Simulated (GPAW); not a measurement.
# WN2 (R-3m) in GPAW: equation of state

Aim: energy against volume of WN2 in PBE, for its equilibrium volume and stiffness.

Program: GPAW 26.7.0. These are calculated values, not measurements. Logs are shortened: lines on timing, memory, paths and dates and some standing lists are left out, and cuts for length are marked. The log counts tension as positive stress, the text compression.

## 1. The structure

The structure is trigonal, space group R-3m (No. 166). Conventional cell: a = 2.890 Å, b = 2.890 Å, c = 16.400 Å, α = 90.00°, β = 90.00°, γ = 120.00°. W (site symmetry -3m) is surrounded by 6 W at 2.89 Å and 8 N at 2.90 to 3.06 Å. N (site symmetry 3m) is surrounded by 3 N at 1.70 Å.

## 2. Equation of state, PBE

Input file run.py:

```python
from ase.eos import EquationOfState
from ase.io import Trajectory, read
from ase.units import GPa
from gpaw import GPAW, PW

atoms = read('WN2.xyz')

traj = Trajectory('eos.traj', 'w')
volumes, energies = [], []
for x in [0.94, 0.96, 0.98, 1.0, 1.02, 1.04, 1.06]:
    a = atoms.copy()
    a.set_cell(atoms.cell * x**(1 / 3), scale_atoms=True)
    calc = GPAW(mode=PW(800),
                xc='PBE',
                kpts={'size': (11, 11, 11), 'gamma': True},
                occupations={'name': 'fermi-dirac', 'width': 0.05},
                nbands=24,
                convergence={'density': 1e-05, 'energy': 1e-05},
                maxiter=150,
                txt=f'eos-{x:.2f}.txt')
    a.calc = calc
    energies.append(a.get_potential_energy(force_consistent=True))
    volumes.append(a.get_volume())
    p = -a.get_stress()[:3].mean() / GPa
    calc.write(f'eos-{x:.2f}.gpw')
    traj.write(a)
    print(f'{x:.2f} {volumes[-1]:10.4f} A^3 {energies[-1]:14.6f} eV {p:9.3f} GPa', flush=True)

v0, e0, B = EquationOfState(volumes, energies, eos='birchmurnaghan').fit()
print(f'V0 = {v0:.4f} A^3, E0 = {e0:.6f} eV, B0 = {B / GPa:.2f} GPa')
```

Input file WN2.xyz:

```xyz
3
Lattice="1.4450000000 0.8342711390 5.4666666667 -1.4450000000 0.8342711390 5.4666666667 0.0000000000 -1.6685422780 5.4666666667" Properties=species:S:1:pos:R:3 pbc="T T T"
W      0.0000000000      0.0000000000      0.0000000000
N      0.0000000000      0.0000000000     13.4972000001
N      0.0000000000      0.0000000000      2.9028000000
```

Potentials or basis: GPAW PAW data sets (gpaw-data 1.2.1), pw.

Run with:

```console
OMP_NUM_THREADS=1 python run.py
```

The program printed:

```text
__  _  _
 | _ |_)|_||  |
 |__||  | ||/\| - 26.7.0

Input parameters:
  mode=PW(ecut=800.0),
  convergence={'density': 1e-05, 'energy': 1e-05},
  kpts=MonkhorstPack(size=(11, 11, 11), gamma=True),
  maxiter=150,
  nbands=24,
  occupations=Occupations(name='fermi-dirac', width=0.05),
  xc=XC(name='PBE')

Diagonalizing LCAO Hamiltonian
Converting LCAO to pw mode

       N

       N

       W

Atoms  # Å, Bohr magnetons
|   | symbol |        x |        y |         z |    initial magnetic moments |
|---|--------|----------|----------|-----------|-----------------------------|
| 0 |      W | 0.000000 | 0.000000 |  0.000000 | ( 0.0000,  0.0000,  0.0000) |
| 1 |      N | 0.000000 | 0.000000 | 13.221670 | ( 0.0000,  0.0000,  0.0000) |
| 2 |      N | 0.000000 | 0.000000 |  2.843543 | ( 0.0000,  0.0000,  0.0000) |

Unit cell  # Å
| periodic |         x |         y |        z |  lengths |    angles |
|----------|-----------|-----------|----------|----------|-----------|
|      yes |  1.415502 |  0.817240 | 5.355071 | 5.598956 | 29.288343 |
|      yes | -1.415502 |  0.817240 | 5.355071 | 5.598956 | 29.288343 |
|      yes |  0.000000 | -1.634481 | 5.355071 | 5.598956 | 29.288343 |

Number of symmetries: 12
Symmetry operations  # r_c * U_cc + t_c -> r_c
|    | kind |            matrix            |
|----|------|------------------------------|
|  0 |  E   |  1, 0, 0,  0, 1, 0,  0, 0, 1 |
|  1 |  σ   |  1, 0, 0,  0, 0, 1,  0, 1, 0 |
|  2 |  σ   |  0, 1, 0,  1, 0, 0,  0, 0, 1 |
|  3 |  C3  |  0, 1, 0,  0, 0, 1,  1, 0, 0 |
|  4 |  C3  |  0, 0, 1,  1, 0, 0,  0, 1, 0 |
|  5 |  σ   |  0, 0, 1,  0, 1, 0,  1, 0, 0 |
|  6 |  C2  |  0, 0,-1,  0,-1, 0, -1, 0, 0 |
|  7 |  S6  |  0, 0,-1, -1, 0, 0,  0,-1, 0 |
|  8 |  S6  |  0,-1, 0,  0, 0,-1, -1, 0, 0 |
|  9 |  C2  |  0,-1, 0, -1, 0, 0,  0, 0,-1 |
| 10 |  C2  | -1, 0, 0,  0, 0,-1,  0,-1, 0 |
| 11 |  i   | -1, 0, 0,  0,-1, 0,  0, 0,-1 |

BZ-sampling:
  Number of BZ points: 1331
  Number of IBZ points: 146

  Monkhorst-Pack size: [11, 11, 11]
  Monkhorst-Pack shift: [0, 0, 0]

K-points  # in reciprocal-cell coordinates
|     |                                coordinates |     weight |
|-----|--------------------------------------------|------------|
|   0 | (  0.00000000,   0.00000000,   0.00000000) | 0.00075131 |
|   1 | (  0.09090909,   0.00000000,  -0.09090909) | 0.00450789 |
|   2 | (  0.09090909,   0.00000000,   0.00000000) | 0.00450789 |
|   3 | (  0.09090909,   0.09090909,  -0.09090909) | 0.00450789 |
|   4 | (  0.09090909,   0.09090909,   0.00000000) | 0.00450789 |
|   5 | (  0.09090909,   0.09090909,   0.09090909) | 0.00150263 |
|   6 | (  0.18181818,  -0.09090909,  -0.09090909) | 0.00450789 |
|   7 | (  0.18181818,   0.00000000,  -0.18181818) | 0.00450789 |
|   8 | (  0.18181818,   0.00000000,  -0.09090909) | 0.00901578 |
|   9 | (  0.18181818,   0.00000000,   0.00000000) | 0.00450789 |
| ... |                                            |            |
| 145 | (  0.45454545,   0.45454545,   0.45454545) | 0.00150263 |

Plane wave coefficients: 1945
Cutoff: 800.0 eV

Spin-components: 1 (collinear spins)
Bands:           24
Projectors:      16
Spin-degeneracy: 2
Datatype:        complex128

Density:
  Valence electrons: 24.0
  Components: 1
  Grid points: [40 40 40]
  Charge: 0.0  # |e|

Potential:
  Grid points: [40 40 40]

species:
  W:
    name:    Tungsten
    Z:       74.0
    valence: 14
    core:    60
    charge:  0.0  # [|e|]
    compensation charges:
      type: gauss
      rc: 0.40  # [Å]
      lmax: 2
    cutoffs:
      filter: 2.36  # [Å]
      core: 3.02  # [Å]
    projectors
    | kind |    occ | energy [eV] | rcut [Å] |
    |------|--------|-------------|----------|
    |   5s |  2.000 |     -78.830 |    1.344 |
    |   6s |  2.000 |      -5.697 |    1.344 |
    |   5p |  6.000 |     -43.233 |    1.355 |
    |   6p |  0.000 |      -1.367 |    1.355 |
    |   5d |  4.000 |      -4.494 |    1.228 |
    |    d |        |      22.717 |    1.228 |

    Using partial waves for W as LCAO basis

  N:
    name:    Nitrogen
    Z:       7.0
    valence: 5
    core:    2
    charge:  0.0  # [|e|]
    compensation charges:
      type: gauss
      rc: 0.18  # [Å]
      lmax: 2
    cutoffs:
      filter: 1.11  # [Å]
      core: 0.96  # [Å]
    projectors
    | kind |    occ | energy [eV] | rcut [Å] |
    |------|--------|-------------|----------|
    |   2s |  2.000 |     -18.583 |    0.603 |
    |   2p |  3.000 |      -7.089 |    0.529 |
    |    s |        |       8.629 |    0.603 |
    |    p |        |      20.123 |    0.529 |
    |    d |        |       0.000 |    0.577 |

    Using partial waves for N as LCAO basis

Reference energy: -441735.114664  # eV

eigensolver:
  PPCG
  Converge bands: occupied
  niter=2

density mixing:
  MSR1-Mixer
  Pratt-step length: 0.05
  Maximum mixing coefficient: 0.75
  Old densities: 10
  SVD Regularization: 0.005
  Good broyden scale: 1.0
  Trust region scale: 1.0
  Backstep threshold: 4.0
  History deletion threshold: 6.0
  Fourier metric: weight=20.0, sigma=0.015

occupation numbers:
  Fermi-Dirac:
    width: 0.0500  # eV

poisson solver:
  ecut: 6400.0  # eV

xc functional:
  name: PBE with 2 nearest neighbor stencil

convergence criteria:
- Maximum integral of absolute [dens]ity change: 1e-05 electrons / valence electron
- Maximum [total energy] change in last 3 cyles: 1e-05 eV / valence electron
- Maximum integral of absolute [eigenst]ate change: 4e-08 eV^2 / valence electron
maximum number of iterations: 150

SCF iterations
|iter     | |      energy | eigst |  dens |
|---------|-|-------------|-------|-------|
|iter:   1| |  -20.802796 | -0.08 |       |
|iter:   2| |  -20.708723 | -2.50 | -1.11 |
|iter:   3| |  -20.572485 | -1.54 | -1.14 |
|iter:   4| |  -21.334531 | -1.87 | -1.27 |
|iter:   5| |  -20.226121 | -2.21 | -1.04 |
|iter:   6| |  -20.223881 | -3.93 | -2.08 |
|iter:   7| |  -20.223920 | -4.50 | -2.40 |
|iter:   8| |  -20.223919c| -6.08 | -3.24 |
|iter:   9| |  -20.223942c| -6.91 | -3.50 |
|iter:  10| |  -20.223944c| -8.11c| -4.23 |
|iter:  11| |  -20.223945c| -8.22c| -4.78 |
|iter:  12| |  -20.223945c| -9.19c| -5.51c|

Converged in 12 steps
Energy contributions relative to reference atoms: (reference = -441735.114664)

Energy contributions:
  Kinetic:          -0.520231
  Coulomb:          -3.214330
  Zero:              0.104894
  External:          0.000000
  Xc:              -16.584900
  Entropy:          -0.018756
  Spinorbit:         0.000000
  ----------------------------
  Free energy:     -20.233323
  Extrapolated:    -20.223945

dipole moment: (0.000000, 0.000000, -59.798336)  # |e|*Ang

Fermi level: 9.118
Eigenvalues  # (at kpt = [0.000, 0.000, 0.000])
| band index |      eig [eV] | occ [0-2] |
|------------|---------------|-----------|
|          0 |       -65.104 |     2.000 |
|        ... |               |           |
|          5 |         0.647 |     2.000 |
|          6 |         2.559 |     2.000 |
|          7 |         3.467 |     2.000 |
|          8 |         3.467 |     2.000 |
|          9 |         4.911 |     2.000 |
|         10 |         7.986 |     2.000 |
|         11 |         8.830 |     1.994 |
|         12 |         8.830 |     1.994 |
|         13 |        11.179 |     0.000 |
|         14 |        11.370 |     0.000 |
|         15 |        11.370 |     0.000 |
|         16 |        11.666 |     0.000 |
|         17 |        11.666 |     0.000 |
|         18 |        14.518 |     0.000 |
|         19 |        23.227 |     0.000 |
|         20 |        23.725 |     0.000 |
|        ... |               |           |
|         23 |        28.654 |     0.000 |

No gap
No difference between direct/indirect transitions

Stress tensor  # eV/Ang^3
|        x |         y |         z |
|----------|-----------|-----------|
| 0.076911 |  0.000000 |  0.000000 |
| 0.000000 |  0.076911 | -0.000000 |
| 0.000000 | -0.000000 |  0.083309 |

# Writing to eos-0.94.gpw (mode='')
```

It took 37 min on 1 thread of AMD EPYC 7R43 (Zen 3), shared host; peak memory 0.54 GiB.

Results:

```yaml
Equilibrium_volume: "11.48 Å³/atom (rough: see the caveat)"
Bulk_modulus_at_fixed_shape_and_positions: 182 GPa (rough)
```

Energy against volume, from the lowest point:
```
volume (Å³/atom)  energy (meV/atom)
          12.390               0.00
          12.653              21.90
          12.917              48.01
          13.180              77.81
          13.444             110.95
          13.708             147.10
          13.971             185.87
```

Caveat: the minimum lies near or beyond the end of the volumes run; the cell was scaled at fixed shape and fractional positions, which overstates the stiffness of a crystal with free parameters, most of all of layers and chains; the program warned that so skewed a cell can give wrong results.
